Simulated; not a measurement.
# LaSe (Fm-3m): an equation of state far from equilibrium

One table from this session's results is given with a row withheld; the runs are named, their logs left out.

Program: an electronic-structure code. Level of theory: DFT PBE, scalar-relativistic, plane waves, PAW. These are calculated values, not measurements.

### The system as given

It takes space group Fm-3m (No. 225, cubic). Conventional cell: a = 6.106 Å, b = 6.106 Å, c = 6.106 Å, α = 90.00°, β = 90.00°, γ = 90.00°. Around La (site symmetry m-3m) lie 6 Se at 3.05 Å. Se (site symmetry m-3m) has 6 La at 3.05 Å as nearest neighbours.

As a file:

```
La Se
1.0
     0.00000    3.05283    3.05283
     3.05283    0.00000    3.05283
     3.05283    3.05283    0.00000
La Se
1 1
Direct
  0.00000 0.00000 0.00000
  0.50000 0.50000 0.50000
```

This cell comes from an earlier session at PBE: 28.452 Å³/atom at 0.00 GPa, on a 12×12×12 mesh.

The first run:

The input, input.yaml:

```yaml
crystal:
  lattice:
    - [0.0, 3.0115707635, 3.0115707635]
    - [3.0115707635, 0.0, 3.0115707635]
    - [3.0115707635, 3.0115707635, 0.0]
  atoms:
    - { symbol: La, position: [0.0, 0.0, 0.0] }
    - { symbol: Se, position: [0.5, 0.5, 0.5] }
basis:
  ecutwfc: 420
  ecutrho_ratio: 4
kpoints:
  mp_grid: { grid: [14, 14, 14] }
hamiltonian:
  xc: pbe
scf:
  occupations: { method: gaussian, width: 0.05 }
output:
  forces: true
  stress: true
  eigenvalues: true
```

Started as:

```
> dft run input.yaml --threads 1 --pin off --max-ram 2560MiB --backend cpu --events-out ev --progress --plain --runs-dir out
```

Steps of the session up to this table: Volume × 0.96; Volume × 1.04; Volume × 0.92; Volume × 0.88; Volume × 0.84; Volume × 0.8.

One of the session's tables, all rows but one given; the rest of the session is left out.

It belongs to the step «The curve». 

| volume (Å³/atom) | energy above the lowest (meV/atom) | pressure (GPa) |
| --- | --- | --- |
| 22.761 | 369.9 | 25.4 |
| 23.899 | 217.5 | 17.8 |
| 25.037 | 113.4 | 11.8 |
| 26.176 | 47.5 | 6.9 |
| 27.314 | ? | ? |
| 28.452 | 0.0 | 0.0 |
| 29.590 | 9.1 | -2.5 |

**Question.** Estimate the row for volume (Å³/atom) = 27.314.

Worked estimate for «energy above the lowest (meV/atom)». A straight line through the neighbours (26.176, 47.5) and (28.452, 0.0) gives 47.5 + (0.0 − 47.5) × (27.314 − 26.176) / (28.452 − 26.176) = 23.8; a parabola fitted to 4 rows on both sides gives 11.3.

As computed: energy above the lowest (meV/atom): 12.4; pressure (GPa): 3.1. In «energy above the lowest (meV/atom)» the line misses by +11.4 and the parabola by -1.1.

To keep in mind: The k mesh is not the same at all volumes. Other structures may be lower in enthalpy at these pressures.

Cost: 7 of the runs behind this (PBE single point; inputs of 2 atoms) took 3.9 to 5 s of wall time each (median 4.8 s), on one thread of AMD EPYC 7R43 (Zen 3). The hosts were shared, so the times are rough. The program was a development build.
